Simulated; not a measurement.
This was printed by a script on the DFT code, driven from Python, for a convergence test of the k-point mesh of LiHg3, space group Pm-3m. What did the script look like? Use (first run): LDA, PAW, cutoff 653 eV, 2×2×2 k-points, cold smearing of 0.05 eV. The script varies mesh: (2, 2, 2), (3, 3, 3), (4, 4, 4), (5, 5, 5), (6, 6, 6).

```cif
data_structure
_symmetry_space_group_name_H-M 'P 1'
_symmetry_Int_Tables_number 1
_cell_length_a 4.4273
_cell_length_b 4.4273
_cell_length_c 4.4273
_cell_angle_alpha 90.000
_cell_angle_beta 90.000
_cell_angle_gamma 90.000
_cell_volume 86.78
loop_
_atom_site_label
_atom_site_type_symbol
_atom_site_fract_x
_atom_site_fract_y
_atom_site_fract_z
_atom_site_occupancy
Li1 Li 0.00000 0.00000 0.00000 1
Hg1 Hg 0.00000 0.50000 0.50000 1
Hg2 Hg 0.50000 0.00000 0.50000 1
Hg3 Hg 0.50000 0.50000 0.00000 1
```

```console
$ python lihg3_kconv.py
        mesh   F/atom (eV)    iterations      k-points
   (2, 2, 2)  -10192.57513             6             4
   (3, 3, 3)  -10192.36844             5             4
   (4, 4, 4)  -10192.45491             6            10
   (5, 5, 5)  -10192.47511             6            10
   (6, 6, 6)  -10192.45920             6            20
(2, 2, 2): -115.93 meV/atom
(3, 3, 3): +90.76 meV/atom
(4, 4, 4): +4.29 meV/atom
(5, 5, 5): -15.91 meV/atom
```

One script that gives this output:

`lihg3_kconv.py`
```python
"""Convergence of LiHg3 with the k-point mesh."""

import dft as az

config = {
    "smearing": "Marzari-Vanderbilt",
    "smearing_width": 0.05,
    "scf_tol": 1e-06,
    "xc": "LDA",
}

lattice = az.Lattice.of(
    [4.427296, 0.0, 0.0],
    [0.0, 4.427296, 0.0],
    [0.0, 0.0, 4.427296],
)
sites = [
    ("Li", [0.0, 0.0, 0.0]),
    ("Hg", [0.0, 0.5, 0.5]),
    ("Hg", [0.5, 0.0, 0.5]),
    ("Hg", [0.5, 0.5, 0.0]),
]
xtal = az.Crystal(lattice=lattice)
for symbol, position in sites:
    xtal = xtal.atom(symbol, position)

job = xtal.calculation()
job = job.occupations(config["smearing"], width=config["smearing_width"])
job = job.scf(tolerance=config["scf_tol"])
job = job.basis(24 * az.Ha, density_ratio=8)
job = job.functional(config["xc"])

rows = []
for value in [(2, 2, 2), (3, 3, 3), (4, 4, 4), (5, 5, 5), (6, 6, 6)]:
    report = job.kpoints(*value).run(threads=1, backend="cpu").report
    rows.append((value, report["free_energy_ev"] / len(report["lattice"]["sites"]), report["n_iterations"], report["n_kpoints"]))

print("        mesh   F/atom (eV)    iterations      k-points")
for row in rows:
    print(f"{str(row[0]):>12s}  {row[1]:12.5f}  {row[2]:12d}  {row[3]:12d}")

# the last row is the reference
for row in rows[:-1]:
    shift = 1000 * (row[1] - rows[-1][1])
    print(f"{row[0]}: {shift:+.2f} meV/atom" + ("  (within 1 meV)" if abs(shift) < 1 else ""))
```

Reading the output:
- Spin-orbit coupling, which matters for elements this heavy, is left out.
- This cell is a computed structure, which may not be the phase found in nature.
- Shifts are counted from the finest mesh, which is itself no proven limit.
- Wall time of the script: 10 s on 1 thread of Arm Neoverse V2, with other jobs on the host, peak memory 0.51 GiB.

(Lines on the test bed's own set-up are left out of the output.)
